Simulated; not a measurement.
# YOF (R-3m)

The calculation used DFT PBE, scalar-relativistic, plane waves, PAW.

Cutoff 420 eV; k points 6×6×6 on the computed 6-atom cell (Γ-centred); Gaussian smearing, width 0.02 eV; no spin polarisation.

The structure is relaxed at this level of theory with its symmetry kept. Whether it is the stable form of this composition wasn't checked.

```
Y O F
1.0
     1.90975    1.10260    6.36963
    -1.90975    1.10260    6.36963
     0.00000   -2.20519    6.36963
Y O F
2 2 2
Direct
  0.24083 0.24083 0.24083
  0.75917 0.75917 0.75917
  0.12181 0.12181 0.12181
  0.87819 0.87819 0.87819
  0.37007 0.37007 0.37007
  0.62993 0.62993 0.62993
```

* Space group: R-3m (No. 166)
* Volume per atom: 13.41 Å³
* Formation energy from the elements' standard states (uncorrected): -3.869 eV/atom
* Kohn–Sham band gap: 4.98 eV
* Löwdin character of the top 1 eV of the valence band: O 2p 81 %, Y 4d 9 %, F 2p 7 %
* Löwdin character of the lowest 1 eV of the conduction band: Y 4d 77 %, O 2p 13 %
* Bader charges (e): Y (2 in the cell) 2.23, O (2 in the cell) -1.40, F (2 in the cell) -0.84

Timing: 4 timed runs behind this (inputs of 2 to 6 atoms) took 3.8 to 58 s of wall time each, on one thread of Arm Neoverse V1 (where recorded). Of these: PBE single point, 58 s. Some hosts were shared with other jobs. The program was a development build.
